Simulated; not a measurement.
**SiGe: how the settings move a single-point run**

Question: which choices in the input matter for SiGe?

Program: an electronic-structure code. Level of theory: reference: DFT, HSE06, plane waves, PAW. These are calculated values, not measurements.

1 further run of the same task is left out (it didn't finish).

### Step 1. The starting structure

The structure is hexagonal, space group P6_3mc (No. 186). The conventional cell has a = 3.905 Å, b = 3.905 Å, c = 6.451 Å, α = 90.00°, β = 90.00°, γ = 120.00°. Si (site symmetry 3m) has 4 Ge at 2.40 to 2.41 Å as nearest neighbours. Around Ge (site symmetry 3m) lie 4 Si at 2.40 to 2.41 Å.

As a file:

```
Si Ge
1.0
     3.90542    0.00000    0.00000
    -1.95271    3.38219    0.00000
     0.00000    0.00000    6.45057
Si Ge
2 2
Direct
  0.66667 0.33333 0.87452
  0.33333 0.66667 0.37452
  0.66667 0.33333 0.50048
  0.33333 0.66667 0.00048
```

### Step 2. Reference

input.yaml

```yaml
crystal:
  lattice:
    - [3.9054157446, 0.0, 0.0]
    - [-1.9527078723, 3.3821892472, 0.0]
    - [0.0, 0.0, 6.4505693859]
  atoms:
    - { symbol: Si, position: [0.6666666667, 0.3333333333, 0.8745239512] }
    - { symbol: Si, position: [0.3333333333, 0.6666666667, 0.3745239512] }
    - { symbol: Ge, position: [0.6666666667, 0.3333333333, 0.5004750488] }
    - { symbol: Ge, position: [0.3333333333, 0.6666666667, 0.0004750488] }
kpoints:
  mp_grid: { grid: [6, 6, 2] }
hamiltonian:
  xc: hse06
scf:
  occupations: { method: fixed }
  n_extra_bands: 5
output:
  forces: true
  stress: true
  eigenvalues: true
```

Launch:

```bash
$ dft run input.yaml --threads 4 --pin off --max-ram 4608MiB --backend cpu --events-out ev --progress --plain --runs-dir out
```

Output (excerpt; [...] marks lines left out):

```text
Warning: output.stress: scf.convergence.dr2_threshold = 1e-7 eV (the SCF's general default) is looser than the 4e-10 eV advised for a printed stress (1e-10 eV for each atom of the cell: 4). What an SCF threshold leaves in a stress goes as its square root, and in the free energy as the [...]
Warning: output.stress: scf.exx.energy_threshold = 1e-6 eV is looser than the 4e-8 eV advised for a stress under a hybrid functional (1e-8 eV for each atom of the cell: 4). Every SCF of the exchange loop can meet its threshold on dr2 while the loop round them stops early: no threshold on [...]
Warning: RAYON_NUM_THREADS=4 ignored (pool sized by the plan → 4); use --threads N
scf.n_extra_bands = 5 over 18 filled bands (N_el = 36.0): the run solves 23 bands
[...]
Pseudopotentials: kind: paw
Pseudopotential: Si, paw, valence charge 4, recommended cutoff 420 eV (normal), Si.paw
Pseudopotential: Ge, paw, valence charge 14, recommended cutoff 420 eV (normal), Ge.paw
Functional definition: HSE06
[...]
davidson cushion auto → on  (no smearing: the cushion is to keep the highest requested band from converging to the state above it; pin scf.eigensolver.cushion to override)
Crystal: 4 atoms, lattice volume = 85.205 Å³
Basis set: ecut = 420 eV, 1689 PW (Γ), exchange–correlation on 54×54×90 points (8 copies of the dense FFT grid, shifted against one another)
Bands: 23, of which v1, the nominal top of the filled ones, is band 18 counted from 1 (17 counted from 0)
Symmetry: 12 space group operations
Space group: P63mc (ITA 186), of the structure as read, at distance tolerance 4.4e-5 Å
k-points: 14 of 72
[...]
SCF iter   1: F=—  HF=-9861.403023 eV  |F-HF|=—  |Δ(HF+E_count)|=         —  Δρ=1.38e-3  dr2=1.45e-3  ethr=1.77e-3  ⟨swp⟩=6.9  Hψ=1403  notcnv=0
[...]
SCF 1 stopped early in 3 iterations: F = -9861.403654 eV  dr2 = 1.66e-5
[...]
Frozen-core exchange: fock
[...]
SCF 2 stopped early in 7 iterations: F = -9864.169132 eV  dr2 = 4.32e-7
[...]
hybrid outer 1: dexx = +1.359e-2 eV, tail = 5.31e-5 eV
[...]
Frozen-core exchange: fock
[...]
SCF iter   6: F=-9864.169535 eV  HF=-9864.169535 eV  |F-HF|=1.26e-9  |Δ(HF+E_count)|=   3.41e-9  Δρ=4.30e-7  dr2=1.79e-10  ethr=2.33e-12  ⟨swp⟩=3.1  Hψ=1037  notcnv=0
[...]
hybrid outer 2: dexx = +9.954e-7 eV, tail = 2.30e-8 eV, Δε = 2.87e-3 eV (about 8.87e-5 eV left of the loop's levels), ΔF = 5.52e-4 eV/Å (tail 2.16e-4)
hybrid SCF converged: 2 outer / 13 inner (+3 warm-up), last move |dexx| = 9.95e-7 eV, tail = 2.30e-8 eV
Stability not checked: this state was not tested for a lower state beside it, because the functional holds exact exchange (a hybrid, or Hartree-Fock), whose exchange loop this test does not read (fock_operator; see scf.lower_state_search)
Free energy (F): -9864.169535 eV
Frozen-core exchange: fock
[...]
E sigma→0 (E₀):  -9864.169535 eV
Fermi energy:    7.388333 eV
[...]
--- Forces (eV/Å), atoms counted from 1 ---
  atom   1  Si     0.00000000    -0.00000000     0.02823685
  atom   2  Si     0.00000000     0.00000000     0.02823685
  atom   3  Ge     0.00000000    -0.00000000    -0.02823449
  atom   4  Ge     0.00000000     0.00000000    -0.02823449
[...]
--- Stress (GPa, compression-positive) ---
        0.410711       0.000000       0.000000
        0.000000       0.410711      -0.000000
        0.000000      -0.000000      -0.002305
  P = ⅓ Tr σ = 0.2730 GPa (2.730 kbar)
--- Band table (eV; the first three rows and the last of 14) ---
  k-point 0: bands = ["-20.2846", "-20.2844", "-20.2787", "-20.2787", "-20.2757", "-20.2757", "-20.2519", "-20.2519", "-20.2487", "-20.2487", "-6.5573", "-4.1584", "-0.8237", "5.6664", "5.6664", "7.0606", "7.3883", "7.3883", "8.4799", "9.7365", "10.1162", "10.1162", "10.8491"]
[...]
```

Run time: 33 s. Hardware: 4 threads of Arm Neoverse N1, shared host; peak memory 1.3 GiB.

### Step 3. Variant: exchange pbe, correlation pbe, coeff 0.1, omega 0.1

input.yaml: that of step 2 with these lines changed.

```diff
@@ -13,3 +13,3 @@
 hamiltonian:
-  xc: hse06
+  xc: { exchange: pbe, correlation: pbe, exx: { coeff: 0.1, omega: 0.1 } }
 scf:
```

Launch:

```bash
$ dft run input.yaml --threads 4 --pin off --max-ram 4608MiB --backend cpu --events-out ev --progress --plain --runs-dir out
```

Output (excerpt; [...] marks lines left out):

```text
Warning: output.stress: scf.convergence.dr2_threshold = 1e-7 eV (the SCF's general default) is looser than the 4e-10 eV advised for a printed stress (1e-10 eV for each atom of the cell: 4). What an SCF threshold leaves in a stress goes as its square root, and in the free energy as the [...]
Warning: output.stress: scf.exx.energy_threshold = 1e-6 eV is looser than the 4e-8 eV advised for a stress under a hybrid functional (1e-8 eV for each atom of the cell: 4). Every SCF of the exchange loop can meet its threshold on dr2 while the loop round them stops early: no threshold on [...]
Warning: RAYON_NUM_THREADS=4 ignored (pool sized by the plan → 4); use --threads N
scf.n_extra_bands = 5 over 18 filled bands (N_el = 36.0): the run solves 23 bands
[...]
[... 3 set-up lines as earlier in the session ...]
Functional definition: unnamed
[...]
davidson cushion auto → on  (no smearing: the cushion is to keep the highest requested band from converging to the state above it; pin scf.eigensolver.cushion to override)
[...]
Frozen-core exchange: fock
[...]
SCF iter   3: F=-9862.502253 eV  HF=-9862.502253 eV  |F-HF|=3.64e-12  |Δ(HF+E_count)|=   5.18e-9  Δρ=5.86e-7  dr2=2.91e-10  ethr=7.58e-12  ⟨swp⟩=4.0  Hψ=1060  notcnv=0  defer=1
[...]
hybrid outer 2: dexx = +8.276e-9 eV, tail = 7.03e-10 eV, Δε = 5.28e-4 eV (about 1.77e-5 eV left of the loop's levels), ΔF = 8.48e-5 eV/Å (tail 1.44e-5)
hybrid SCF converged: 2 outer / 10 inner (+3 warm-up), last move |dexx| = 8.28e-9 eV, tail = 7.03e-10 eV
Stability not checked: this state was not tested for a lower state beside it, because the functional holds exact exchange (a hybrid, or Hartree-Fock), whose exchange loop this test does not read (fock_operator; see scf.lower_state_search)
Free energy (F): -9862.502253 eV
Frozen-core exchange: fock
[...]
E sigma→0 (E₀):  -9862.502253 eV
Fermi energy:    7.527150 eV
[...]
--- Forces (eV/Å), atoms counted from 1 ---
  atom   1  Si     0.00000000    -0.00000000     0.02292120
  atom   2  Si    -0.00000000     0.00000000     0.02292120
  atom   3  Ge     0.00000000    -0.00000000    -0.02291759
  atom   4  Ge    -0.00000000     0.00000000    -0.02291759
[...]
--- Stress (GPa, compression-positive) ---
        1.497336       0.000000       0.000000
       -0.000000       1.497336      -0.000000
        0.000000      -0.000000       1.046729
  P = ⅓ Tr σ = 1.3471 GPa (13.471 kbar)
--- Band table (eV; the first three rows and the last of 14) ---
[... band rows left out ...]
[...]
```

Run time: 32 s. Hardware: 4 threads of Arm Neoverse N1, shared host; peak memory 1.3 GiB.

After a change of functional the difference of the totals has no physical meaning; the pressure goes from 0.3 to 1.3 GPa and the gap on the mesh goes from 0.97 to 0.76 eV. At this fixed cell a higher pressure means that this functional prefers a larger volume than the reference.

### Step 4. Changed: exchange pbe, correlation pbe, coeff 0.2, omega 0.2078

input.yaml: that of step 2 with these lines changed.

```diff
@@ -13,3 +13,6 @@
 hamiltonian:
-  xc: hse06
+  xc:
+    exchange: pbe
+    correlation: pbe
+    exx: { coeff: 0.2, omega: 0.2078 }
 scf:
```

Launch:

```bash
$ dft run input.yaml --threads 4 --pin off --max-ram 4608MiB --backend cpu --events-out ev --progress --plain --runs-dir out
```

Output (excerpt; [...] marks lines left out):

```text
Warning: output.stress: scf.convergence.dr2_threshold = 1e-7 eV (the SCF's general default) is looser than the 4e-10 eV advised for a printed stress (1e-10 eV for each atom of the cell: 4). What an SCF threshold leaves in a stress goes as its square root, and in the free energy as the [...]
Warning: output.stress: scf.exx.energy_threshold = 1e-6 eV is looser than the 4e-8 eV advised for a stress under a hybrid functional (1e-8 eV for each atom of the cell: 4). Every SCF of the exchange loop can meet its threshold on dr2 while the loop round them stops early: no threshold on [...]
Warning: RAYON_NUM_THREADS=4 ignored (pool sized by the plan → 4); use --threads N
scf.n_extra_bands = 5 over 18 filled bands (N_el = 36.0): the run solves 23 bands
[...]
[... 4 set-up lines as earlier in the session ...]
[...]
davidson cushion auto → on  (no smearing: the cushion is to keep the highest requested band from converging to the state above it; pin scf.eigensolver.cushion to override)
[...]
Frozen-core exchange: fock
[...]
SCF iter   5: F=-9863.597700 eV  HF=-9863.597700 eV  |F-HF|=2.15e-9  |Δ(HF+E_count)|=   2.15e-8  Δρ=8.08e-7  dr2=4.46e-10  ethr=1.00e-12  ⟨swp⟩=5.6  Hψ=1071  notcnv=0
[...]
hybrid outer 2: dexx = +2.768e-7 eV, tail = 1.02e-8 eV, Δε = 1.76e-3 eV (about 5.70e-5 eV left of the loop's levels), ΔF = 3.52e-4 eV/Å (tail 2.01e-4)
hybrid SCF converged: 2 outer / 12 inner (+3 warm-up), last move |dexx| = 2.77e-7 eV, tail = 1.02e-8 eV
Stability not checked: this state was not tested for a lower state beside it, because the functional holds exact exchange (a hybrid, or Hartree-Fock), whose exchange loop this test does not read (fock_operator; see scf.lower_state_search)
Free energy (F): -9863.597700 eV
Frozen-core exchange: fock
[...]
E sigma→0 (E₀):  -9863.597700 eV
Fermi energy:    7.454310 eV
[...]
--- Forces (eV/Å), atoms counted from 1 ---
  atom   1  Si     0.00000000    -0.00000000     0.02659306
  atom   2  Si     0.00000000     0.00000000     0.02659306
  atom   3  Ge    -0.00000000    -0.00000000    -0.02659160
  atom   4  Ge    -0.00000000     0.00000000    -0.02659160
[...]
--- Stress (GPa, compression-positive) ---
        0.798147       0.000000       0.000000
        0.000000       0.798147      -0.000000
        0.000000      -0.000000       0.374327
  P = ⅓ Tr σ = 0.6569 GPa (6.569 kbar)
--- Band table (eV; the first three rows and the last of 14) ---
[... band rows left out ...]
[...]
```

It took 32 s on 4 threads of Arm Neoverse N1, shared host; peak memory 1.3 GiB.

After a change of functional the difference of the totals has no physical meaning; the pressure goes from 0.3 to 0.7 GPa and the gap on the mesh goes from 0.97 to 0.86 eV.

### Step 5. Variant: exchange pbe, correlation pbe, coeff 0.05, omega 0.2078

input.yaml: that of step 2 with these lines changed.

```diff
@@ -13,3 +13,6 @@
 hamiltonian:
-  xc: hse06
+  xc:
+    exchange: pbe
+    correlation: pbe
+    exx: { coeff: 0.05, omega: 0.2078 }
 scf:
```

Launch:

```bash
$ dft run input.yaml --threads 4 --pin off --max-ram 4608MiB --backend cpu --events-out ev --progress --plain --runs-dir out
```

Output (excerpt; [...] marks lines left out):

```text
Warning: output.stress: scf.convergence.dr2_threshold = 1e-7 eV (the SCF's general default) is looser than the 4e-10 eV advised for a printed stress (1e-10 eV for each atom of the cell: 4). What an SCF threshold leaves in a stress goes as its square root, and in the free energy as the [...]
Warning: output.stress: scf.exx.energy_threshold = 1e-6 eV is looser than the 4e-8 eV advised for a stress under a hybrid functional (1e-8 eV for each atom of the cell: 4). Every SCF of the exchange loop can meet its threshold on dr2 while the loop round them stops early: no threshold on [...]
Warning: RAYON_NUM_THREADS=4 ignored (pool sized by the plan → 4); use --threads N
scf.n_extra_bands = 5 over 18 filled bands (N_el = 36.0): the run solves 23 bands
[...]
[... 4 set-up lines as earlier in the session ...]
[...]
davidson cushion auto → on  (no smearing: the cushion is to keep the highest requested band from converging to the state above it; pin scf.eigensolver.cushion to override)
[...]
Frozen-core exchange: fock
[...]
SCF iter   2: F=-9861.940337 eV  HF=-9861.940337 eV  |F-HF|=1.36e-10  |Δ(HF+E_count)|=  5.62e-10  Δρ=6.58e-7  dr2=1.81e-10  ethr=4.26e-11  ⟨swp⟩=3.7  Hψ=1049  notcnv=0
[...]
hybrid outer 2: dexx = +5.426e-10 eV, tail = 6.80e-10 eV, Δε = 1.22e-4 eV (about 1.32e-5 eV left of the loop's levels), ΔF = 4.30e-5 eV/Å (tail 6.77e-5)
hybrid SCF converged: 2 outer / 8 inner (+3 warm-up), last move |dexx| = 5.43e-10 eV, tail = 6.80e-10 eV
Stability not checked: this state was not tested for a lower state beside it, because the functional holds exact exchange (a hybrid, or Hartree-Fock), whose exchange loop this test does not read (fock_operator; see scf.lower_state_search)
Free energy (F): -9861.940337 eV
Frozen-core exchange: fock
[...]
E sigma→0 (E₀):  -9861.940337 eV
Fermi energy:    7.641479 eV
[...]
--- Forces (eV/Å), atoms counted from 1 ---
  atom   1  Si     0.00000000    -0.00000000     0.02171299
  atom   2  Si     0.00000000     0.00000000     0.02171299
  atom   3  Ge     0.00000000    -0.00000000    -0.02172119
  atom   4  Ge    -0.00000000     0.00000000    -0.02172119
[...]
--- Stress (GPa, compression-positive) ---
        2.010144       0.000000       0.000000
       -0.000000       2.010144      -0.000000
        0.000000      -0.000000       1.548084
  P = ⅓ Tr σ = 1.8561 GPa (18.561 kbar)
--- Band table (eV; the first three rows and the last of 14) ---
[... band rows left out ...]
[...]
```

Wall time 27 s (4 threads of Arm Neoverse N1, shared host); peak memory 1.3 GiB.

A change of functional puts the total energy on another scale; the pressure goes from 0.3 to 1.9 GPa and the gap on the mesh goes from 0.97 to 0.55 eV. At this fixed cell a higher pressure means that this functional prefers a larger volume than the reference.

### Step 6. Variant: occupations.method fermi_dirac, occupations.width 0.001

input.yaml: that of step 2 with these lines changed.

```diff
@@ -15,3 +15,3 @@
 scf:
-  occupations: { method: fixed }
+  occupations: { method: fermi_dirac, width: 0.001 }
   n_extra_bands: 5
```

Launch:

```bash
$ dft run input.yaml --threads 4 --pin off --max-ram 4608MiB --backend cpu --events-out ev --progress --plain --runs-dir out
```

Output (excerpt; [...] marks lines left out):

```text
Warning: output.stress: scf.convergence.dr2_threshold = 1e-7 eV (the SCF's general default) is looser than the 4e-10 eV advised for a printed stress (1e-10 eV for each atom of the cell: 4). What an SCF threshold leaves in a stress goes as its square root, and in the free energy as the [...]
Warning: output.stress: scf.exx.energy_threshold = 1e-6 eV is looser than the 4e-8 eV advised for a stress under a hybrid functional (1e-8 eV for each atom of the cell: 4). Every SCF of the exchange loop can meet its threshold on dr2 while the loop round them stops early: no threshold on [...]
Warning: RAYON_NUM_THREADS=4 ignored (pool sized by the plan → 4); use --threads N
scf.n_extra_bands = 5 over 18 filled bands (N_el = 36.0): the run solves 23 bands
[...]
[... 4 set-up lines as earlier in the session ...]
[...]
Crystal: 4 atoms, lattice volume = 85.205 Å³
Basis set: ecut = 420 eV, 1689 PW (Γ), exchange–correlation on 54×54×90 points (8 copies of the dense FFT grid, shifted against one another)
[...]
Frozen-core exchange: fock
[...]
SCF iter   6: F=-9864.169535 eV  HF=-9864.169535 eV  |F-HF|=1.36e-9  |Δ(HF+E_count)|=   3.00e-9  Δρ=4.84e-7  dr2=1.85e-10  ethr=2.14e-12  ⟨swp⟩=3.0  Hψ=826  notcnv=0
[...]
hybrid outer 2: dexx = +9.594e-7 eV, tail = 2.33e-8 eV, Δε = 2.89e-3 eV (about 9.02e-5 eV left of the loop's levels), ΔF = 5.19e-4 eV/Å (tail 2.03e-4)
hybrid SCF converged: 2 outer / 13 inner (+3 warm-up), last move |dexx| = 9.59e-7 eV, tail = 2.33e-8 eV
Stability not checked: this state was not tested for a lower state beside it, because the functional holds exact exchange (a hybrid, or Hartree-Fock), whose exchange loop this test does not read (fock_operator; see scf.lower_state_search)
Free energy (F): -9864.169535 eV
Frozen-core exchange: fock
[...]
E sigma→0 (E₀):  -9864.169535 eV
Fermi energy:    7.875039 eV
[...]
--- Forces (eV/Å), atoms counted from 1 ---
  atom   1  Si     0.00000000    -0.00000000     0.02823688
  atom   2  Si     0.00000000     0.00000000     0.02823688
  atom   3  Ge     0.00000000    -0.00000000    -0.02823617
  atom   4  Ge     0.00000000     0.00000000    -0.02823617
[...]
--- Stress (GPa, compression-positive) ---
        0.410614       0.000000       0.000000
       -0.000000       0.410614      -0.000000
        0.000000      -0.000000      -0.002390
  P = ⅓ Tr σ = 0.2729 GPa (2.729 kbar)
--- Band table (eV; the first three rows and the last of 14) ---
[... band rows left out ...]
[...]
```

Wall time 32 s (4 threads of Arm Neoverse N1, shared host); peak memory 1.3 GiB.

The changed input (smearing) leaves the energy the same to the digits printed.

### Step 7. Side by side

```tsv
run	ending	energy change	pressure (GPa)	gap (eV)	force (eV/Å)	cycles	time
reference	converged	0	0.3	0.97	0.03	16	33 s
1: exchange pbe, correlation pbe, coeff 0.1, omega 0.1	converged	not comparable	1.3	0.76	0.02	13	32 s
2: exchange pbe, correlation pbe, coeff 0.2, omega 0.2078	converged	not comparable	0.7	0.86	0.03	15	32 s
3: exchange pbe, correlation pbe, coeff 0.05, omega 0.2078	converged	not comparable	1.9	0.55	0.02	11	27 s
4: occupations.method fermi_dirac, occupations.width 0.001	converged	0.0 meV/atom (σ→0)	0.3	0.97	0.03	16	32 s
```

Residual by cycle in the longest SCF loop of each run; runs are numbered as in the table. The quantity is the density residual dr2, in eV.

```tsv
cycle	reference	run 1	run 2	run 3	run 4
1	0.0269	0.00501	0.0181	0.00122	0.027
2	0.00364	0.00102	0.00226	2.6e-4	0.00363
3	0.00132	1.6e-4	7.8e-4	3.0e-5	0.00133
4	2.3e-4	5.5e-5	1.4e-4	5.9e-6	2.3e-4
5	2.4e-5	6.4e-6	9.0e-6	4.4e-7	2.4e-5
6	8.3e-6	5.8e-7	4.2e-6	2.5e-8	7.8e-6
7	4.3e-7	9.4e-8	1.3e-7	-	4.2e-7
```

What this shows: «occupations.method fermi_dirac, occupations.width 0.001» leaves the energy as it was.
